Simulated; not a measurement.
An input for Ni

System: Ni, an experimental structure (space group Fm-3m); the cell holds 1 atom. Source: COD entry 2102257, which need not be the ambient phase.

All numbers below come from a development build ahead of 0.2.0, DFT, PBE, PAW, plane waves, scalar-relativistic.

```yaml
crystal:
  lattice:
    - [0.0, 1.7777, 1.7777]
    - [1.7777, 0.0, 1.7777]
    - [1.7777, 1.7777, 0.0]
  atoms:
    - { symbol: Ni, position: [0.0, 0.0, 0.0], spin: 2.0 }
magnetization:
  spin_polarized: true
hamiltonian:
  xc: pbe
  pseudopotentials: { kind: paw }
basis:
  ecutwfc: 420
kpoints:
  mp_grid: { grid: [12, 12, 12] }
scf:
  occupations: { method: fermi_dirac, width: 0.1 }
  lower_state_search: "off"
  n_extra_bands: 0
  max_iter: 40
output:
  forces: true
  stress: true
```

With one magnetic atom in the cell its copies can only be parallel; orders in a larger cell may lie lower. Only one magnetic start was run, with no search, so the state need not be the lowest.

Launched as:
```sh
dft run input.yaml --threads 2 --pin off --max-ram 5120MiB --backend cpu --events-out ev --progress --plain --runs-dir out
```

Machine: 2 threads of Arm Neoverse V1, with other jobs on the host.

Does the program run this input?

No, it refuses it: inconsistent input (scf.n_extra_bands): n_bands = 9 cannot host the net starting moment |Σ_I m_I| = 2.0000 μB: with N_el = 18 the majority spin channel must hold (N_el + |M|)/2 = 10.0000 electrons at no more than one per band — at least 10 bands (9 bands cap the reachable moment at 2·n_bands − N_el = 0.0000 μB) [...]

What has to change?

The setting at fault is “0 bands beyond the filled ones”: with Fermi–Dirac smearing of 0.1 eV and the automatic number of bands the same cell converges in 10 iterations, spin-polarised, site moments Ni1 0.70 μB, total 0.66 μB per cell, no gap on the k-mesh. Changes that cure it: 12 bands beyond the filled ones (10 iterations).
